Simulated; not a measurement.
Runs of the program on Ni. It takes space group Im-3m (No. 229, cubic). The conventional cell has a = 2.767 Å, b = 2.767 Å, c = 2.767 Å, α = 90.00°, β = 90.00°, γ = 90.00°. Around Ni (site symmetry m-3m) lie 8 Ni at 2.40 Å. This isn't the form of Ni at room conditions, which is fcc.

```csv
spin,fixed moment (μB),k mesh,gap on the mesh (eV),pressure (GPa),moment (μB)
"collinear, ferromagnetic start",0.5,11 × 11 × 11,-,(b),0.50
"collinear, ferromagnetic start",1.5,11 × 11 × 11,-,(a),1.50
"collinear, ferromagnetic start",2.0,11 × 11 × 11,-,38.4,2.00
"collinear, ferromagnetic start",-,13 × 13 × 13,none,7.8,0.59
off,-,13 × 13 × 13,none,5.8,-
```

Alike in all rows: task single point; level PBE; potentials or basis built-in PAW; cell as given; cutoff (eV) 420; smearing fermi-dirac 0.05 eV.

Estimate the missing entries.

(a) 21.8; (b) 7.2.

Caveats: the total moment is fixed, so each spin has its own Fermi level (some runs); the thresholds are loose for stress (some runs); the pressure on the cell as given is tens of GPa (some runs).

A gap of «none» marks a metal or a gap under the smearing width.

Timing: 5 timed runs behind this (PBE single point) needed 0.65 to 2 s of wall time each (median 1.4 s), on 2 threads of Arm Neoverse V1. Launch command: `dft run input.yaml --threads 2 --pin off --max-ram 5632MiB --backend cpu --events-out ev --progress --plain --runs-dir out`. The hosts were shared, so the times are rough. The program was a development build.
